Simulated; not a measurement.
Structure: MgO₂H₄Cl₂ (from a published structure, hydrogen sites as listed), at its r2SCAN+rVV10 minimum. It is monoclinic, C2/m (No. 12); conventional cell a = 7.207 Å, b = 8.464 Å, c = 3.625 Å, β = 98.2°, 12.16 Å³ an atom. Around Mg lie 2 O at 2.02 Å and 4 Cl at 2.48–2.56 Å; around H lie 1 O at 0.97 Å and 1 Cl at 2.21 Å; around Cl lie 2 H at 2.21 Å and 2 Mg at 2.48–2.56 Å; around O lie 2 H at 0.97 Å and 1 Mg at 2.02 Å.

The questions ask for values computed with a plane-wave code on this geometry. Spin-unpolarised calculation; the starting structure is a published one, and the numbers are computed.

Given (6×6×8 mesh): PBE gives a direct gap of 5.46 eV at Γ.

Question: What does r2SCAN give for the gap (6×6×8 mesh)?

Answer: With r2SCAN the gap is 6.18 eV and direct, at Γ. The gap differs by +0.72 eV from PBE's.

Question: Estimate the gap with HSE06 on 4×4×4.

Answer: The HSE06 gap is direct at Γ: 6.96 eV. The gap differs by +1.50 eV from PBE's.

Question: How does the gap change from PBE to PBE0 (4×4×4)?

Answer: PBE0 gives a direct gap of 7.70 eV at Γ. The gap differs by +2.24 eV from PBE's.

Question: How strongly does the crystal screen a field with clamped ions (r2SCAN)?

Answer: The clamped-ion dielectric constant comes out as a tensor with principal values 2.42, 2.49, 2.65. Born charges, averaged over directions: Mg +2.13, H +0.59, Cl -1.08, O -1.16 e. The program notes that the ground state's band table doesn't vouch for all the bands that the response reads.

Question: What do these levels agree on?

Answer: r2SCAN covers 48 % of the step from PBE to HSE06. Among these functionals the gap stays direct.

The meshes of the hybrids are coarse, so their gaps aren't converged to the digits shown.

Cost: 7 timed runs behind this (inputs of 9 atoms) took 6.1 to 54 s of wall time each (median 21 s), on 2 threads of AMD EPYC 7R13 (Zen 3), plus one NVIDIA H100 GPU for 3 of the runs. Of these: PBE band structure, 6.1 s on 2 threads; r2SCAN single point, 12 s on 2 threads; HSE06 single point, 20 s on one NVIDIA H100 GPU, with 2 threads; PBE0 single point, 21 s on one NVIDIA H100 GPU, with 2 threads; r2SCAN+rVV10 relaxation, 54 s on 2 threads. This isn't a like-for-like benchmark. The hosts were shared with other jobs. The program was a development build.
